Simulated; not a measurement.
# TiAu

```
CELL_PARAMETERS angstrom
3.25400 0.00000 0.00000
0.00000 3.25400 0.00000
0.00000 0.00000 3.25400
ATOMIC_POSITIONS crystal
Ti 0.50000 0.50000 0.50000
Au 0.00000 0.00000 0.00000
```

Atoms are numbered in the order listed.

The cell is COD entry 1510312, as deposited and not checked against the literature; nothing was relaxed.

Spin polarisation is left out, and whether a magnetic state lies lower isn't shown here.

No spin–orbit coupling, which matters for the heavy atoms here.

All numbers are computed: DFT, PBE, all-electron LAPW, scalar-relativistic; DFT, PBE, PAW with the program's default frozen-core files, scalar-relativistic.

For LAPW: a Γ-centred 10×10×10 k mesh, Fermi–Dirac smearing of 0.08 eV, basis error target 1 meV/atom, no spin polarisation. PAW takes a cutoff of 420 eV at this cell. The runs share mesh, smearing and spin set-up. Values come from LAPW unless marked.

| Item | Value |
| --- | --- |
| Pressure at this cell | 14.1 kbar |
| Band gap | none: with an odd electron count and no spin polarisation the bands can't all be full, a metal in this set-up (spin order or a larger cell could open a gap) |
| Density of states at the Fermi level (0.2 eV bin) | 4.34 states/eV per cell |
| Löwdin charges (with 0.40 e of the cell spilling out of the atomic basis, so their sizes and signs hang on that basis) | Ti1 0.14, Au2 0.26 e |
| Bader charges (from the PAW run) | Ti1 +1.37, Au2 -1.37 e |
| Volume per atom | 17.23 Å³ |

Timing: of two timed runs behind this (inputs of 2 atoms), the shorter needed 14 s of wall time and the longer 30 s, on one thread of AMD EPYC 7R13 (Zen 3). Launch command: `dft run input.yaml --threads 1 --pin off --max-ram 2048MiB --backend cpu --events-out ev --progress --plain --runs-dir out`. The hosts were shared, and the program was a development build.
